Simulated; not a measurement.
A (001) slab of TiSi (Cmmm (No. 65)), 7 planes, outer planes Ti (top) and Si (bottom), with 24 atoms (Ti12Si12) in a surface cell of A = 27.686 Å², as cut from the bulk:

```yaml
crystal:
  lattice:
    - [3.62967, 0.00000, 0.00000]
    - [0.00000, 7.62773, 0.00000]
    - [0.00000, 0.00000, 27.67116]
  atoms:
    - { symbol: Si, position: [0.00000, 0.25000, 0.27104] }
    - { symbol: Si, position: [0.00000, 0.75000, 0.27104] }
    - { symbol: Ti, position: [0.00000, 0.50000, 0.34736] }
    - { symbol: Ti, position: [0.00000, 0.00000, 0.34736] }
    - { symbol: Si, position: [0.50000, 0.75000, 0.34736] }
    - { symbol: Si, position: [0.50000, 0.25000, 0.34736] }
    - { symbol: Ti, position: [0.50000, 0.50000, 0.42368] }
    - { symbol: Ti, position: [0.50000, 0.00000, 0.42368] }
    - { symbol: Si, position: [0.00000, 0.25000, 0.42368] }
    - { symbol: Si, position: [0.00000, 0.75000, 0.42368] }
    - { symbol: Ti, position: [0.00000, 0.50000, 0.50000] }
    - { symbol: Ti, position: [0.00000, 0.00000, 0.50000] }
    - { symbol: Si, position: [0.50000, 0.75000, 0.50000] }
    - { symbol: Si, position: [0.50000, 0.25000, 0.50000] }
    - { symbol: Ti, position: [0.50000, 0.50000, 0.57632] }
    - { symbol: Ti, position: [0.50000, 0.00000, 0.57632] }
    - { symbol: Si, position: [0.00000, 0.25000, 0.57632] }
    - { symbol: Si, position: [0.00000, 0.75000, 0.57632] }
    - { symbol: Ti, position: [0.00000, 0.50000, 0.65264] }
    - { symbol: Ti, position: [0.00000, 0.00000, 0.65264] }
    - { symbol: Si, position: [0.50000, 0.75000, 0.65264] }
    - { symbol: Si, position: [0.50000, 0.25000, 0.65264] }
    - { symbol: Ti, position: [0.50000, 0.50000, 0.72896] }
    - { symbol: Ti, position: [0.50000, 0.00000, 0.72896] }
```

These are results of DFT PBE, scalar-relativistic, plane waves, PAW, not measurements. Settings: cutoff 420 eV, Γ-centred mesh 10×5×1 on the computed 24-atom cell, Gaussian smearing of 0.10 eV; no spin polarisation. A dipole correction removes the field between periodic images along c.

Against the same 24 atoms in the bulk, the slab as cut lies 10.805 eV higher and the relaxed slab 9.090 eV higher.

**Question.** Work out the surface energy before and after relaxation.

**Answer.** The slab has two faces, so γ = (E_slab − N·E_bulk)/(2A), the mean of both. As cut: 10.805/(2 × 27.686) = 0.1951 eV/Å², and 1 eV/Å² = 16.02 J/m², so γ = 3.13 J/m². Relaxed: 9.090/(2 × 27.686) = 0.1642 eV/Å² = 2.63 J/m². Relaxation recovers 16 % of the cost of cutting.

**Question.** What is the ideal work of this cut, per area?

**Answer.** Griffith's ideal work is 2γ: 6.25 J/m² if the new faces stay rigid, 5.26 J/m² if they relax. Other cuts parallel to this plane can cost less. One thickness was run, 7 planes, so γ can still shift with it.

Wall-clock times, where recorded: PBE single point (2 runs, 8 to 24 atoms), 9.4 s to 2.3 min each on 2 threads of Arm Neoverse V2; PBE cell relaxation (8 atoms), 8.4 min on one thread of Intel Xeon Platinum 8259CL (Skylake/Cascade Lake); PBE relaxation (24 atoms), 15 min on 2 threads of Arm Neoverse V2. Launch command of the longest: `dft run input.yaml --threads 2 --pin off --max-ram 5120MiB --backend cpu --events-out ev --progress --plain --runs-dir out`. The times give a sense of scale, and aren't a controlled comparison. The hosts were shared with other jobs. The program was a development build.
